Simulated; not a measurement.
Input and command of a plane-wave DFT calculation:

```yaml
crystal:
  lattice:
    - [2.269, -2.269, 0.0]
    - [2.269, 0.0, -2.269]
    - [11.345, 7.9415, 7.9415]
  atoms:
    - { symbol: B, position: [0.6354333333, 0.6354333333, 0.0624666667] }
    - { symbol: B, position: [-0.4479, -0.4479, 0.8958] }
    - { symbol: B, position: [0.2187666667, 0.2187666667, 0.2291333333] }
    - { symbol: B, position: [0.3854333333, 0.3854333333, 0.5624666667] }
    - { symbol: B, position: [-0.1979, -0.1979, 0.3958] }
    - { symbol: B, position: [-0.0312333333, -0.0312333333, 0.7291333333] }
    - { symbol: P, position: [0.4479333333, 0.4479333333, 0.4374666667] }
    - { symbol: P, position: [0.8646, 0.8646, 0.2708] }
    - { symbol: P, position: [0.0312666667, 0.0312666667, 0.6041333333] }
    - { symbol: P, position: [0.1979333333, 0.1979333333, 0.9374666667] }
    - { symbol: P, position: [-0.3854, -0.3854, 0.7708] }
    - { symbol: P, position: [0.2812666667, 0.2812666667, 0.1041333333] }
basis:
  ecutwfc: 420
kpoints:
  mp_grid: { grid: [10, 10, 2] }
hamiltonian:
  xc: pbe
scf:
  occupations: { method: gaussian, width: 0.05 }
output:
  forces: true
  stress: true
  eigenvalues: true
```

```bash
dft run input.yaml --threads 2 --pin off --max-ram 5120MiB --backend cpu --events-out ev --progress --plain --runs-dir out
```

Processor: Intel(R) Xeon(R) 6975P-C (Granite Rapids), 2 threads, on a host shared with other jobs.

Question: Estimate time, memory and problem size.

Answer: About 7.3 s on 2 threads of Intel(R) Xeon(R) 6975P-C (Granite Rapids), on a shared host, peak memory 0.57 GiB. It solves 36 bands at 62 k points (the mesh reduced by symmetry) with about 2797 plane waves, in 10 SCF iterations.
